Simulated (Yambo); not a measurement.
# AlP (F-43m) in Yambo: further runs

Runs on AlP. Level: PBEsol. Tasks: optical spectrum.

Program: Yambo 5.3.0. These are calculated values, not measurements. Logs are shortened: lines on timing, memory, paths and dates and some standing lists are left out, and cuts for length are marked.

**What was measured.**

A printed reference work, data compilation reports, for a bulk crystal of AlP at 4.2 K: band gap 2.505 eV (indirect).

The runs below are set against these values where they give the same quantity.

### 1 The structure

Symmetry: F-43m, No. 216, cubic system. The conventional cell has a = 5.451 Å, b = 5.451 Å, c = 5.451 Å, α = 90.00°, β = 90.00°, γ = 90.00°. P (site symmetry -43m) is surrounded by 4 Al at 2.36 Å. Around Al (site symmetry -43m) lie 4 P at 2.36 Å.

### 2 Optical spectrum, PBEsol

Input file optics2.in:

```
optics
chi
tddft
Chimod= "ALDA"
% BndsRnXd
 1 | 29 |
%
NGsBlkXd= 2 Ry
% LongDrXd
 0 | 0 | 1 |
%
% QpntsRXd
 1 | 1 |
%
% EnRngeXd
 0 | 20 | eV
%
% DmRngeXd
 0.1 | 0.1 | eV
%
ETStpsXd= 200
FxcGRLc= 2 Ry
VXCRLvcs= 2 Ry
```

Input file scf.in:

```
&CONTROL
  calculation = 'scf'
  prefix = 'pwscf'
  outdir = './tmp'
  pseudo_dir = './pseudo'
/
&SYSTEM
  ibrav = 0
  nat = 2
  ntyp = 2
  ecutwfc = 44
  nbnd = 9
  occupations = 'smearing'
  smearing = 'fd'
  degauss = 0.00367493
  force_symmorphic = .true.
/
&ELECTRONS
  conv_thr = 4d-10
  electron_maxstep = 120
  mixing_beta = 0.5
/
ATOMIC_SPECIES
P     30.9738 P.upf
Al    26.9815 Al.upf
CELL_PARAMETERS angstrom
   0.0000000000    2.7255000000    2.7255000000
   2.7255000000    0.0000000000    2.7255000000
   2.7255000000    2.7255000000    0.0000000000
ATOMIC_POSITIONS crystal
P      0.7500000000    0.7500000000    0.7500000000
Al     0.0000000000    0.0000000000    0.0000000000
K_POINTS automatic
24 24 24 0 0 0
```

Input file nscf.in:

```
&CONTROL
  calculation = 'nscf'
  prefix = 'pwscf'
  outdir = './tmp'
  pseudo_dir = './pseudo'
/
&SYSTEM
  ibrav = 0
  nat = 2
  ntyp = 2
  ecutwfc = 44
  nbnd = 34
  occupations = 'fixed'
  force_symmorphic = .true.
/
&ELECTRONS
  conv_thr = 1d-08
  diago_full_acc = .true.
  diago_thr_init = 1d-06
/
ATOMIC_SPECIES
P     30.9738 P.upf
Al    26.9815 Al.upf
CELL_PARAMETERS angstrom
   0.0000000000    2.7255000000    2.7255000000
   2.7255000000    0.0000000000    2.7255000000
   2.7255000000    2.7255000000    0.0000000000
ATOMIC_POSITIONS crystal
P      0.7500000000    0.7500000000    0.7500000000
Al     0.0000000000    0.0000000000    0.0000000000
K_POINTS automatic
24 24 24 0 0 0
```

Potentials or basis: PseudoDojo 0.4.1 SR PBEsol standard.

Launch:

```
> OMP_NUM_THREADS=1 pw.x -in scf.in > scf.out
> OMP_NUM_THREADS=1 pw.x -in nscf.in > nscf.out
> cd tmp/pwscf.save; p2y; mv SAVE ../..; cd ../..
> OMP_NUM_THREADS=1 yambo
> OMP_NUM_THREADS=1 yambo -F optics2.in -J optics2 -C optics2_out
```

Yambo's report:

```text
[... sections 02.01 to 02.04 as in the set-up run ...]

  [02.05] Energies & Occupations
  ==============================

  [X] === General ===
  [X] Electronic Temperature                        :  0.000000  0.000000 [eV K]
  [X] Bosonic    Temperature                        :  0.000000  0.000000 [eV K]
  [X] Finite Temperature mode                       : no
  [X] El. density                                   :  0.19757E+24 [cm-3]
  [X] Fermi Level                                   :  5.023875 [eV]

  [X] === Gaps and Widths ===
  [X] Conduction Band Min                           :  1.426287 [eV]
  [X] Valence Band Max                              :  0.000000 [eV]
  [X] Filled Bands                                  :   4
  [X] Empty Bands                                   :    5   34
  [X] Direct Gap                                    :  3.214918 [eV]
  [X] Direct Gap localized at k                     :  1
  [X] Indirect Gap                                  :  1.426287 [eV]
  [X] Indirect Gap between kpts                     :    1  157
  [X] Last valence band width                       :  2.882357 [eV]
  [X] 1st conduction band width                     :  2.902243 [eV]

 [03] Transferred momenta grid and indexing
 ==========================================

 IBZ Q-points                                      :   413
 BZ  Q-points                                      :  13824

 K/Q-points units:
 rlu = crystal or reduced units; cc = cartesian coordinates; iku = interal k-units

 Q [  1]        [rlu]:  0.000000  0.000000  0.000000
 Q [  2]        [rlu]:  0.37072E-19  0.37072E-19  0.41667E-01
 Q [  3]        [rlu]:  0.74145E-19  0.74145E-19  0.83333E-01
 Q [  4]        [rlu]: -0.14818E-17 -0.14818E-17  0.12500
 Q [  5]        [rlu]: -0.23536E-17 -0.23536E-17  0.16667
 Q [  6]        [rlu]: -0.18471E-16 -0.45937E-17  0.20833
[... 42 lines left out ...]
 Q [ 49]        [rlu]: -0.18132E-17  0.83333E-01 -0.41667
 Q [ 50]        [rlu]: -0.11324E-16  0.83333E-01 -0.37500

 Remaining 363 points informations can be written running with -fatlog

 [WARNING] [Xd] User bands 1-29 break level degeneracy

 [04] Dipoles
 ============

  [04.01] Setup: observables and procedures
  =========================================

  [WF-Oscillators/G space/Transverse up loader] Normalization (few states)  min/max  :  0.19626E-16   1.0000

  [WR./optics2//ndb.dipoles]------------------------------------------------------
   Brillouin Zone Q/K grids (IBZ/BZ)                :    413  13824    413  13824
   RL vectors                                       :  1893 [WF]
   Fragmentation                                    : yes
   Electronic Temperature                           :  0.000000 [K]
   Bosonic    Temperature                           :  0.000000 [K]
   DIP band range                                   :   1  29
   DIP band range limits                            :   4   5
   DIP e/h energy range                             : -1.000000 -1.000000 [eV]
   RL vectors in the sum                            :  1893
   [r,Vnl] included                                 : yes
   Bands ordered                                    : yes
   Direct v evaluation                              : no
   Approach used                                    : G-space v
   Dipoles computed                                 : R V P [G-space]
   Wavefunctions                                    : Perdew, Burke & Ernzerhof SOL(X)+Perdew, Burke & Ernzerhof SOL(C)

  [WARNING] [r,Vnl^pseudo] included in position and velocity dipoles.

  [WARNING] In case H contains other non local terms, these are neglected

 [05] Optics
 ===========

 [xc] Functional : Perdew, Burke & Ernzerhof SOL(X)+Perdew, Burke & Ernzerhof SOL(C)
 [xc] LIBXC used to calculate xc functional
  PP Number of Atomic Species                      :  2
  NLCC RL compoments                               :  10849
 [X-CG] R(p) Tot o/o(of R):    30732  1382400      100
```

Wall time 3.6 min (1 thread of Arm Neoverse V1, shared host); peak memory 1.5 GiB.

Results:

```yaml
Band_gap_on_the_k_mesh_mean-field_level: 1.43 eV, indirect (least direct gap 3.21 eV)
Absorption_peak: 4.32 eV
Electronic_dielectric_constant_along_the_field: 8.44
Electronic_dielectric_constant_along_the_field_independent_particles: 9.01
```

Dielectric function (along the field direction of the input):
| energy (eV) | real part | imaginary part |
| --- | --- | --- |
| 0.30 | 8.47 | 0.15 |
| 1.31 | 9.05 | 0.19 |
| 2.31 | 10.88 | 0.37 |
| 3.32 | 17.89 | 2.17 |
| 4.42 | 4.62 | 27.72 |
| 5.43 | -1.17 | 12.81 |
| 6.43 | -4.73 | 6.49 |
| 7.54 | -3.06 | 3.94 |
| 8.54 | -2.32 | 2.78 |
| 9.55 | -1.98 | 1.94 |
| 10.65 | -1.56 | 1.30 |
| 11.66 | -1.12 | 0.78 |
| 12.66 | -0.76 | 0.60 |
| 13.77 | -0.46 | 0.37 |
| 14.77 | -0.20 | 0.33 |
| 15.78 | -0.05 | 0.30 |
| 16.88 | 0.07 | 0.28 |
| 17.89 | 0.15 | 0.20 |
| 18.89 | 0.22 | 0.16 |
| 20.00 | 0.32 | 0.12 |

Caveat: the LDA kernel is used on GGA states, which is inconsistent by a few percent; these spectra lack excitons.

### 3 Optical spectrum, PBEsol

Input file optics3.in:

```
optics
chi
Chimod= "IP"
% BndsRnXd
 1 | 29 |
%
% LongDrXd
 0 | 1 | 0 |
%
% QpntsRXd
 1 | 1 |
%
% EnRngeXd
 0 | 15 | eV
%
% DmRngeXd
 0.05 | 0.05 | eV
%
ETStpsXd= 150
```

scf.in is that of step 2.

nscf.in is that of step 2.

Potentials or basis: PseudoDojo 0.4.1 SR PBEsol standard.

Launch:

```
> OMP_NUM_THREADS=1 pw.x -in scf.in > scf.out
> OMP_NUM_THREADS=1 pw.x -in nscf.in > nscf.out
> cd tmp/pwscf.save; p2y; mv SAVE ../..; cd ../..
> OMP_NUM_THREADS=1 yambo
> OMP_NUM_THREADS=1 yambo -F optics3.in -J optics3 -C optics3_out
```

Yambo's report:

```text
[... sections 02.01 to 02.04 as in the set-up run ...]

  [02.05] Energies & Occupations
  ==============================

  [X] === General ===
  [X] Electronic Temperature                        :  0.000000  0.000000 [eV K]
  [X] Bosonic    Temperature                        :  0.000000  0.000000 [eV K]
  [X] Finite Temperature mode                       : no
  [X] El. density                                   :  0.19757E+24 [cm-3]
  [X] Fermi Level                                   :  5.023875 [eV]

  [X] === Gaps and Widths ===
  [X] Conduction Band Min                           :  1.426287 [eV]
  [X] Valence Band Max                              :  0.000000 [eV]
  [X] Filled Bands                                  :   4
  [X] Empty Bands                                   :    5   34
  [X] Direct Gap                                    :  3.214918 [eV]
  [X] Direct Gap localized at k                     :  1
  [X] Indirect Gap                                  :  1.426287 [eV]
  [X] Indirect Gap between kpts                     :    1  157
  [X] Last valence band width                       :  2.882357 [eV]
  [X] 1st conduction band width                     :  2.902243 [eV]

 [03] Transferred momenta grid and indexing
 ==========================================

 IBZ Q-points                                      :   413
 BZ  Q-points                                      :  13824

 K/Q-points units:
 rlu = crystal or reduced units; cc = cartesian coordinates; iku = interal k-units

 Q [  1]        [rlu]:  0.000000  0.000000  0.000000
 Q [  2]        [rlu]:  0.37072E-19  0.37072E-19  0.41667E-01
 Q [  3]        [rlu]:  0.74145E-19  0.74145E-19  0.83333E-01
 Q [  4]        [rlu]: -0.14818E-17 -0.14818E-17  0.12500
 Q [  5]        [rlu]: -0.23536E-17 -0.23536E-17  0.16667
 Q [  6]        [rlu]: -0.18471E-16 -0.45937E-17  0.20833
[... 42 lines left out ...]
 Q [ 49]        [rlu]: -0.18132E-17  0.83333E-01 -0.41667
 Q [ 50]        [rlu]: -0.11324E-16  0.83333E-01 -0.37500

 Remaining 363 points informations can be written running with -fatlog

 [WARNING] [Xd] User bands 1-29 break level degeneracy

 [04] Dipoles
 ============

  [04.01] Setup: observables and procedures
  =========================================

  [WF-Oscillators/G space/Transverse up loader] Normalization (few states)  min/max  :  0.19626E-16   1.0000

  [WR./optics3//ndb.dipoles]------------------------------------------------------
   Brillouin Zone Q/K grids (IBZ/BZ)                :    413  13824    413  13824
   RL vectors                                       :  1893 [WF]
   Fragmentation                                    : yes
   Electronic Temperature                           :  0.000000 [K]
   Bosonic    Temperature                           :  0.000000 [K]
   DIP band range                                   :   1  29
   DIP band range limits                            :   4   5
   DIP e/h energy range                             : -1.000000 -1.000000 [eV]
   RL vectors in the sum                            :  1893
   [r,Vnl] included                                 : yes
   Bands ordered                                    : yes
   Direct v evaluation                              : no
   Approach used                                    : G-space v
   Dipoles computed                                 : R V P [G-space]
   Wavefunctions                                    : Perdew, Burke & Ernzerhof SOL(X)+Perdew, Burke & Ernzerhof SOL(C)

  [WARNING] [r,Vnl^pseudo] included in position and velocity dipoles.

  [WARNING] In case H contains other non local terms, these are neglected

 [05] Optics
 ===========

 [X-CG] R(p) Tot o/o(of R):    30732  1382400      100
```

o-optics3.eps_q1_ip:

```text
# Absorption @ Q(1):   0.00000000      1.00000000      0.00000000    [q->0 direction]
#
# [ X ] Hartree size                              :  1
# [GEN] GF Energies                               : Perdew, Burke & Ernzerhof SOL(X)+Perdew, Burke & Ernzerhof SOL(C)
# [GEN] Green`s Function                          : T-ordered
#
# [GEN] Gauge                                     : Length
# [GEN] [r,Vnl] included                          : yes
#
#    E[1] [eV]          Im(eps)            Re(eps)
#
        0.000000           0.082277           9.017489
        0.100671           0.082395           9.021066
        0.201342           0.082753           9.031817
        0.302013           0.083354           9.049808
        0.402685           0.084204           9.075152
        0.503356           0.085313           9.108006
[... 142 lines left out ...]
        14.89933           0.251179          -0.261262
        15.00000           0.260856          -0.210926
#
```

Wall time 3.2 min (1 thread of Arm Neoverse V1, shared host); peak memory 0.48 GiB.

Results:

```
Band gap on the k mesh, mean-field level       : 1.43 eV, indirect (least direct gap 3.21 eV)
Absorption peak                                : 4.33 eV
Electronic dielectric constant along the field : 9.02
```

Dielectric function (along the field direction of the input):
```csv
energy (eV),real part,imaginary part
0.30,9.05,0.08
0.60,9.15,0.09
1.01,9.39,0.10
1.41,9.80,0.11
1.71,10.23,0.13
2.11,11.06,0.17
2.52,12.35,0.24
2.92,14.54,0.40
3.22,17.59,0.84
3.62,26.28,8.02
4.03,21.10,19.97
4.43,5.15,33.46
4.73,-5.61,22.00
5.13,-4.75,13.56
5.54,-7.49,18.65
5.94,-6.56,10.54
6.24,-5.97,9.00
6.64,-4.95,5.80
7.05,-5.36,5.36
7.45,-3.99,4.18
7.75,-4.28,3.18
8.15,-3.90,2.54
8.56,-3.33,2.86
8.96,-3.29,1.80
9.26,-2.57,1.68
9.66,-2.52,1.57
10.07,-2.15,1.17
10.47,-1.86,1.09
10.77,-1.93,0.90
11.17,-1.47,0.62
11.58,-1.25,0.58
11.98,-1.03,0.54
12.28,-0.98,0.50
12.68,-0.89,0.45
13.09,-0.67,0.42
13.49,-0.62,0.31
13.79,-0.50,0.25
14.19,-0.40,0.29
14.60,-0.32,0.27
15.00,-0.21,0.26
```

Caveat: independent-particle spectra lack excitons.

### 4 Against experiment

Step 2. Against the measured gap of AlP, 2.505 eV (indirect; 4.2 K; a printed reference work, data compilation), the calculated 1.43 eV is off by -1.08 eV. The value is that of PBEsol on a finite k mesh, which can miss the band edges, without temperature or zero-point motion. Semilocal functionals fall short of measured gaps as a rule.

Step 3. Against the measured gap of AlP, 2.505 eV (indirect; 4.2 K; a printed reference work, data compilation), the calculated 1.43 eV is off by -1.08 eV. The value is that of PBEsol on a finite k mesh, which can miss the band edges, without temperature or zero-point motion. Semilocal functionals fall short of measured gaps as a rule.
